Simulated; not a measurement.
**Zone-centre phonons of C at 10 GPa: input and output**

Level of theory: DFT PBE+D3(BJ), scalar-relativistic, plane waves, PAW.

Launched with:
```bash
dft run input.yaml --threads 1 --pin off --max-ram 3072MiB --backend cpu --events-out ev --progress --plain --runs-dir out
```

Input (bare energies are in eV):
```yaml
crystal:
  lattice:
    - [0.0, 2.1183433917, 2.9752684051]
    - [1.2250451746, 0.0, 2.9752684051]
    - [1.2250451746, 2.1183433917, 0.0]
  atoms:
    - { symbol: C, position: [0.1667388947, 0.8332611053, 0.1667388947] }
    - { symbol: C, position: [0.8332611053, 0.1667388947, 0.8332611053] }
basis:
  ecutwfc: 420
kpoints:
  mp_grid: { grid: [20, 20, 20] }
hamiltonian:
  xc: pbe
  dispersion: d3bj
scf:
  occupations: { method: gaussian, width: 0.02 }
output:
  eigenvalues: true
phonons:
  method: dfpt
  eigenvectors: true
```

Results section of the output:
```
--- Phonons (Γ-DFPT): 3 representative perturbations + reference, on 1166 of 8000 k-points (Σ response iterations 9) ---
  k mesh reduced under 4 symmetry operations, with k and −k counted as one. Each operation leaves every solved displacement unchanged or reverses it
  ASR residual: 7.063e-5 → 0.000e0 eV/Å²; symmetrization residual: 9.237e-14 eV/Å²
  pairwise dispersion correction: d3bj (s6 = 1.0, s8 = 0.7875, a1 = 0.4289, a2_bohr = 4.4407), with the weights of each atom's references fixed at the reference crystal's, and the forces and stress that the weights' published response gives ...
  ASR residual per site (eV/Å²): 7.06e-5 7.06e-5
  Γ frequencies (cm⁻¹): 0.00 0.00 0.00 856.84 1592.52 1595.49
  non-analytic LO–TO correction: not included (Born effective charges unavailable; polar crystals: no LO–TO splitting at Γ)
```

Time: 18 s on 1 thread of AMD EPYC 9R45 96-Core Processor (Zen 5), on a shared host, peak memory 0.76 GiB.

In a metal, frequencies and elastic constants depend on the k mesh and the smearing, soft modes and shear constants most.

This form isn't the element's structure at ambient conditions. The bands overlap by little, and semilocal functionals make gaps too small, so the missing gap can be the functional's error and not a sign of a true metal.